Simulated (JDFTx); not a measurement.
# AlP (F-43m) in JDFTx: equation of state

Aim: energy against volume of AlP in PBEsol, for its equilibrium volume and stiffness.

Everything below comes from runs of JDFTx 1.7.0 (patched build). Logs are shortened: lines on timing, memory, paths and dates and some standing lists are left out, and cuts for length are marked. The log counts tension as positive stress, the text compression.

## Step 1: The structure

The structure is cubic, space group F-43m (No. 216). Conventional cell: a = 5.451 Å, b = 5.451 Å, c = 5.451 Å, α = 90.00°, β = 90.00°, γ = 90.00°. P (site symmetry -43m) has 4 Al at 2.36 Å as nearest neighbours. Al (site symmetry -43m) has 4 P at 2.36 Å as nearest neighbours.

## Step 2: Equation of state, PBEsol, 19.03 Å³/atom (volume scaled by 0.94)

Contents of AlP.in:

```
lattice \
    0.0000000000     5.0453078558     5.0453078558 \
    5.0453078558     0.0000000000     5.0453078558 \
    5.0453078558     5.0453078558     0.0000000000
coords-type Lattice
ion P      0.7500000000     0.7500000000     0.7500000000 1
ion Al     0.0000000000     0.0000000000     0.0000000000 1

ion-species pseudo/P.upf
ion-species pseudo/Al.upf
elec-cutoff 22 176
elec-ex-corr gga-PBEsol
kpoint-folding 8 8 8
elec-smearing Fermi 0.0018374661
elec-n-bands 9
electronic-SCF nIterations 100 energyDiffThreshold 1e-09
electronic-minimize nIterations 30 energyDiffThreshold 1e-7
forces-output-coords Cartesian

dump-name run.$VAR
dump End Ecomponents EigStats BandEigs Kpoints Forces Stress
```

Potentials or basis: PseudoDojo-SR-PBEsol-0.4.1-standard with smoothed tails.

Started as:

```bash
> jdftx -c 1 -i AlP.in -o AlP.out
```

Standard output:

```text
*************** JDFTx 1.7.0 (patched build) ***************

Input parsed successfully to the following command list (including defaults):
[... the input with its defaults ...]

---------- Setting up symmetries ----------

Found 48 point-group symmetries of the bravais lattice
Found 24 space-group symmetries with basis
Applied RMS atom displacement 0 bohrs to make symmetries exact.

---------- Initializing the Grid ----------
R =
[            0      5.04531      5.04531  ]
[      5.04531            0      5.04531  ]
[      5.04531      5.04531            0  ]
unit cell volume = 256.858
G =
[  -0.622676   0.622676   0.622676  ]
[   0.622676  -0.622676   0.622676  ]
[   0.622676   0.622676  -0.622676  ]
Minimum fftbox size, Smin = [  44  44  44  ]
Chosen fftbox size, S = [  48  48  48  ]

---------- Initializing tighter grid for wavefunction operations ----------
R =
[            0      5.04531      5.04531  ]
[      5.04531            0      5.04531  ]
[      5.04531      5.04531            0  ]
unit cell volume = 256.858
G =
[  -0.622676   0.622676   0.622676  ]
[   0.622676  -0.622676   0.622676  ]
[   0.622676   0.622676  -0.622676  ]
Minimum fftbox size, Smin = [  32  32  32  ]
Chosen fftbox size, S = [  32  32  32  ]

---------- Exchange Correlation functional ----------
Initalized PBEsol GGA exchange.
Initalized PBEsol GGA correlation.

---------- Setting up pseudopotentials ----------
Width of ionic core gaussian charges (only for fluid interactions / plotting) set to 0

Reading pseudopotential file 'pseudo/P.upf':
  'P' pseudopotential, 'PBESOL' functional
  Generated using ONCVPSP code by D. R. Hamann
  5 valence electrons, 2 orbitals, 6 projectors, 1001 radial grid points, with lMax = 2
    3S    l: 0   occupation:  2.0   eigenvalue: -0.511448
    3P    l: 1   occupation:  3.0   eigenvalue: -0.201377
  Core radius for overlap checks: 1.66 bohrs.

Reading pseudopotential file 'pseudo/Al.upf':
  'Al' pseudopotential, 'PBESOL' functional
  Generated using ONCVPSP code by D. R. Hamann
  3 valence electrons, 2 orbitals, 6 projectors, 1001 radial grid points, with lMax = 2
    3S    l: 0   occupation:  2.0   eigenvalue: -0.283523
    3P    l: 1   occupation:  1.0   eigenvalue: -0.098840
  Core radius for overlap checks: 1.74 bohrs.

Initialized 2 species with 2 total atoms.

Folded 1 k-points by 8x8x8 to 512 k-points.

---------- Setting up k-points, bands, fillings ----------
Adding inversion symmetry to k-mesh for non-inversion-symmetric unit cell.
Reduced to 29 k-points under symmetry.
Computing the number of bands and number of electrons
Calculating initial fillings.
nElectrons:   8.000000   nBands: 9   nStates: 29

----- Setting up reduced wavefunction bases (one per k-point) -----
average nbasis = 1266.697 , ideal nbasis = 1265.963

---------- Setting up ewald sum ----------
Optimum gaussian width for ewald sums = 2.291492 bohr.
Real space sum over 1331 unit cells with max indices [  5  5  5  ]
Reciprocal space sum over 2197 terms with max indices [  6  6  6  ]

---------- Allocating electronic variables ----------
Initializing wave functions:  linear combination of atomic orbitals
Note: number of bands (9) exceeds available atomic orbitals (8)
P pseudo-atom occupations:   s ( 2 )  p ( 3 )
Al pseudo-atom occupations:   s ( 2 )  p ( 1 )
	FillingsUpdate:  mu: +0.287768753  nElectrons: 8.000000
LCAOMinimize: Iter:   0  F: -8.6816743686399374  |grad|_K:  4.344e-03  alpha:  1.000e+00
	FillingsUpdate:  mu: +0.276331054  nElectrons: 8.000000
LCAOMinimize: Iter:   1  F: -8.6937818014111805  |grad|_K:  8.930e-05  alpha:  5.223e-01  linmin: -5.822e-01  cgtest:  9.183e-01
LCAOMinimize: Encountered beta<0, resetting CG.
	FillingsUpdate:  mu: +0.276150168  nElectrons: 8.000000
LCAOMinimize: Iter:   2  F: -8.6937869100542056  |grad|_K:  1.177e-05  alpha:  5.455e-01  linmin:  3.966e-03  cgtest: -7.697e-03
	FillingsUpdate:  mu: +0.276144055  nElectrons: 8.000000
LCAOMinimize: Iter:   3  F: -8.6937870603764704  |grad|_K:  3.674e-07  alpha:  9.257e-01  linmin:  1.215e-02  cgtest:  2.007e-02
	FillingsUpdate:  mu: +0.276144218  nElectrons: 8.000000
LCAOMinimize: Iter:   4  F: -8.6937870605211049  |grad|_K:  7.927e-08  alpha:  9.121e-01  linmin: -3.074e-04  cgtest:  2.000e-03
LCAOMinimize: Converged (|Delta F|<1.000000e-06 for 2 iters).

-------- Electronic minimization -----------
Will mix electronic density at each iteration.
	FillingsUpdate:  mu: +0.276144218  nElectrons: 8.000000
	FillingsUpdate:  mu: +0.228801065  nElectrons: 8.000000
SCF: Cycle:  0   F: -8.749882899307428   dF: -5.610e-02   |Residual|: 5.728e-02   |deigs|: 1.396e-01
	FillingsUpdate:  mu: +0.228574453  nElectrons: 8.000000
SCF: Cycle:  1   F: -8.751391138078404   dF: -1.508e-03   |Residual|: 3.233e-02   |deigs|: 1.069e-02
	FillingsUpdate:  mu: +0.230716643  nElectrons: 8.000000
SCF: Cycle:  2   F: -8.751707225607984   dF: -3.161e-04   |Residual|: 4.506e-03   |deigs|: 3.250e-03
	FillingsUpdate:  mu: +0.230941889  nElectrons: 8.000000
SCF: Cycle:  3   F: -8.751723053853292   dF: -1.583e-05   |Residual|: 2.060e-03   |deigs|: 1.103e-03
	FillingsUpdate:  mu: +0.231325661  nElectrons: 8.000000
SCF: Cycle:  4   F: -8.751725342758816   dF: -2.289e-06   |Residual|: 6.247e-04   |deigs|: 4.216e-04
	FillingsUpdate:  mu: +0.231348585  nElectrons: 8.000000
SCF: Cycle:  5   F: -8.751725671916057   dF: -3.292e-07   |Residual|: 1.097e-04   |deigs|: 1.717e-04
	FillingsUpdate:  mu: +0.231353746  nElectrons: 8.000000
SCF: Cycle:  6   F: -8.751725773229975   dF: -1.013e-07   |Residual|: 4.116e-05   |deigs|: 1.201e-04
	FillingsUpdate:  mu: +0.231350920  nElectrons: 8.000000
SCF: Cycle:  7   F: -8.751725811812221   dF: -3.858e-08   |Residual|: 1.418e-05   |deigs|: 1.133e-04
	FillingsUpdate:  mu: +0.231353244  nElectrons: 8.000000
SCF: Cycle:  8   F: -8.751725827180191   dF: -1.537e-08   |Residual|: 3.771e-06   |deigs|: 1.008e-04
	FillingsUpdate:  mu: +0.231353021  nElectrons: 8.000000
SCF: Cycle:  9   F: -8.751725831755966   dF: -4.576e-09   |Residual|: 2.471e-06   |deigs|: 7.680e-05
	FillingsUpdate:  mu: +0.231353289  nElectrons: 8.000000
SCF: Cycle: 10   F: -8.751725834206210   dF: -2.450e-09   |Residual|: 6.170e-07   |deigs|: 1.373e-04
	FillingsUpdate:  mu: +0.231353329  nElectrons: 8.000000
SCF: Cycle: 11   F: -8.751725834709566   dF: -5.034e-10   |Residual|: 2.676e-07   |deigs|: 8.557e-05
	FillingsUpdate:  mu: +0.231353282  nElectrons: 8.000000
SCF: Cycle: 12   F: -8.751725835045614   dF: -3.360e-10   |Residual|: 3.405e-07   |deigs|: 1.060e-04
SCF: Converged (|Delta E|<1.000000e-09 for 2 iters).

Setting wave functions to eigenvectors of Hamiltonian

# Stress tensor in Cartesian coordinates [Eh/a0^3]:
[ -0.000244925            0            0  ]
[            0 -0.000244925            0  ]
[            0            0 -0.000244925  ]

# Ionic positions in lattice coordinates:
ion P   0.750000000000000   0.750000000000000   0.750000000000000 1
ion Al   0.000000000000000   0.000000000000000   0.000000000000000 1

# Forces in Cartesian coordinates:
force P   0.000000000000000   0.000000000000000   0.000000000000000 1
force Al  -0.000000000000000   0.000000000000000  -0.000000000000000 1

# Energy components:
   Eewald =       -8.9163731314159858
       EH =        0.8637938888014310
     Eloc =       -3.0353736212161184
      Enl =        1.5060261876632732
      Exc =       -3.1632947689038806
 Exc_core =        0.5294193465946514
       KE =        3.4640762651693917
-------------------------------------
     Etot =       -8.7517258333072370
       TS =        0.0000000017383766
-------------------------------------
        F =       -8.7517258350456135

IonicMinimize: Iter:   0  F: -8.751725835045614  |grad|_K:  3.214e-36
IonicMinimize: Converged (|grad|_K<1.000000e-04).

#--- Lowdin population analysis ---
# oxidation-state P -0.315
# oxidation-state Al +0.374

Dumping 'run.eigStats' ...
	eMin: -0.231257 at state 0 ( [ +0.000000 +0.000000 +0.000000 ] spin 0 )
	HOMO: +0.207190 at state 0 ( [ +0.000000 +0.000000 +0.000000 ] spin 0 )
	mu  : +0.231353
	LUMO: +0.254851 at state 20 ( [ +0.000000 +0.500000 +0.500000 ] spin 0 )
	eMax: +0.673210 at state 20 ( [ +0.000000 +0.500000 +0.500000 ] spin 0 )
	HOMO-LUMO gap: +0.047661
	Optical gap  : +0.131013 at state 20 ( [ +0.000000 +0.500000 +0.500000 ] spin 0 )
Done!
[note: mu as printed may lie anywhere between the filled and the empty levels]
```

Run time: 17 s. Hardware: 1 thread of Arm Neoverse V1, shared host; peak memory 0.07 GiB.

Results:

```yaml
Free_energy: -238.1466 eV
Pressure: 7.2 GPa
Band_gap_on_the_k_mesh: 1.30 eV, indirect (least direct gap 3.57 eV)
Loewdin_charges: P -0.32; Al +0.37 e
```

## Step 3: Equation of state, PBEsol, 19.44 Å³/atom (volume scaled by 0.96)

AlP.in: that of step 2 with these lines changed.

```diff
@@ -1,5 +1,5 @@
 lattice \
-    0.0000000000     5.0453078558     5.0453078558 \
-    5.0453078558     0.0000000000     5.0453078558 \
-    5.0453078558     5.0453078558     0.0000000000
+    0.0000000000     5.0808393635     5.0808393635 \
+    5.0808393635     0.0000000000     5.0808393635 \
+    5.0808393635     5.0808393635     0.0000000000
 coords-type Lattice
```

Potentials or basis: PseudoDojo-SR-PBEsol-0.4.1-standard with smoothed tails.

Started as:

```bash
> jdftx -c 1 -i AlP.in -o AlP.out
```

Wall time 19 s (1 thread of Arm Neoverse V1, shared host); peak memory 0.07 GiB.

It converged, with:

```
Free energy            : -238.1771 eV
Pressure               : 4.9 GPa
Band gap on the k mesh : 1.34 eV, indirect (least direct gap 3.56 eV)
Loewdin charges        : P -0.31; Al +0.37 e
```

## Step 4: Equation of state, PBEsol, 19.84 Å³/atom (volume scaled by 0.98)

AlP.in: that of step 3 with these lines changed.

```diff
@@ -1,5 +1,5 @@
 lattice \
-    0.0000000000     5.0808393635     5.0808393635 \
-    5.0808393635     0.0000000000     5.0808393635 \
-    5.0808393635     5.0808393635     0.0000000000
+    0.0000000000     5.1158807423     5.1158807423 \
+    5.1158807423     0.0000000000     5.1158807423 \
+    5.1158807423     5.1158807423     0.0000000000
 coords-type Lattice
```

Started as:

```bash
> jdftx -c 1 -i AlP.in -o AlP.out
```

It took 18 s on 1 thread of Arm Neoverse V1, shared host; peak memory 0.07 GiB.

The run converged. Its results:

```
Free energy            : -238.1963 eV
Pressure               : 2.8 GPa
Band gap on the k mesh : 1.39 eV, indirect (least direct gap 3.38 eV)
Loewdin charges        : P -0.31; Al +0.37 e
```

## Step 5: Equation of state, PBEsol, 20.25 Å³/atom

AlP.in: that of step 4 with these lines changed.

```diff
@@ -1,5 +1,5 @@
 lattice \
-    0.0000000000     5.1158807423     5.1158807423 \
-    5.1158807423     0.0000000000     5.1158807423 \
-    5.1158807423     5.1158807423     0.0000000000
+    0.0000000000     5.1504485527     5.1504485527 \
+    5.1504485527     0.0000000000     5.1504485527 \
+    5.1504485527     5.1504485527     0.0000000000
 coords-type Lattice
```

Started as:

```bash
> jdftx -c 1 -i AlP.in -o AlP.out
```

Wall time 18 s (1 thread of Arm Neoverse V1, shared host); peak memory 0.07 GiB.

It converged, with:

```yaml
Free_energy: -238.2055 eV
Pressure: 0.9 GPa
Band_gap_on_the_k_mesh: 1.43 eV, indirect (least direct gap 3.21 eV)
Loewdin_charges: P -0.31; Al +0.37 e
```

## Step 6: Equation of state, PBEsol, 20.65 Å³/atom (volume scaled by 1.02)

AlP.in: that of step 5 with these lines changed.

```diff
@@ -1,5 +1,5 @@
 lattice \
-    0.0000000000     5.1504485527     5.1504485527 \
-    5.1504485527     0.0000000000     5.1504485527 \
-    5.1504485527     5.1504485527     0.0000000000
+    0.0000000000     5.1845584775     5.1845584775 \
+    5.1845584775     0.0000000000     5.1845584775 \
+    5.1845584775     5.1845584775     0.0000000000
 coords-type Lattice
```

Potentials or basis: PseudoDojo-SR-PBEsol-0.4.1-standard with smoothed tails.

Started as:

```bash
> jdftx -c 1 -i AlP.in -o AlP.out
```

Wall time 18 s (1 thread of Arm Neoverse V1, shared host); peak memory 0.07 GiB.

The run converged. Its results:

- Free energy: -238.2055 eV
- Pressure: -0.8 GPa
- Band gap on the k mesh: 1.46 eV, indirect (least direct gap 3.05 eV)
- Loewdin charges: P -0.31; Al +0.37 e

## Step 7: Equation of state, PBEsol, 21.06 Å³/atom (volume scaled by 1.04)

AlP.in: that of step 6 with these lines changed.

```diff
@@ -1,5 +1,5 @@
 lattice \
-    0.0000000000     5.1845584775     5.1845584775 \
-    5.1845584775     0.0000000000     5.1845584775 \
-    5.1845584775     5.1845584775     0.0000000000
+    0.0000000000     5.2182253850     5.2182253850 \
+    5.2182253850     0.0000000000     5.2182253850 \
+    5.2182253850     5.2182253850     0.0000000000
 coords-type Lattice
```

Started as:

```bash
> jdftx -c 1 -i AlP.in -o AlP.out
```

Wall time 18 s (1 thread of Arm Neoverse V1, shared host); peak memory 0.07 GiB.

The run converged. Its results:

```
Free energy            : -238.1973 eV
Pressure               : -2.4 GPa
Band gap on the k mesh : 1.50 eV, indirect (least direct gap 2.89 eV)
Loewdin charges        : P -0.31; Al +0.36 e
```

## Step 8: Equation of state, PBEsol, 21.46 Å³/atom (volume scaled by 1.06)

AlP.in: that of step 7 with these lines changed.

```diff
@@ -1,5 +1,5 @@
 lattice \
-    0.0000000000     5.2182253850     5.2182253850 \
-    5.2182253850     0.0000000000     5.2182253850 \
-    5.2182253850     5.2182253850     0.0000000000
+    0.0000000000     5.2514633855     5.2514633855 \
+    5.2514633855     0.0000000000     5.2514633855 \
+    5.2514633855     5.2514633855     0.0000000000
 coords-type Lattice
```

Started as:

```bash
> jdftx -c 1 -i AlP.in -o AlP.out
```

Wall time 18 s (1 thread of Arm Neoverse V1, shared host); peak memory 0.07 GiB.

It converged, with:

```yaml
Free_energy: -238.1816 eV
Pressure: -3.8 GPa
Band_gap_on_the_k_mesh: 1.53 eV, indirect (least direct gap 2.73 eV)
Loewdin_charges: P -0.31; Al +0.36 e
```

## Step 9: Equation of state, PBEsol

Potentials or basis: PseudoDojo-SR-PBEsol-0.4.1-standard with smoothed tails.

No new run: the results of the series are fitted here.

What came out:

* Equilibrium volume: 20.45 Å³/atom
* Bulk modulus: 87 GPa
* Pressure derivative of the bulk modulus: 4.1

Energy against volume, from the lowest point:
```csv
volume (Å³/atom),energy (meV/atom)
19.031,29.47
19.436,14.24
19.841,4.60
20.246,0.01
20.651,0.00
21.056,4.11
21.461,11.96
```

Zero-point motion and thermal expansion aren't in these numbers.
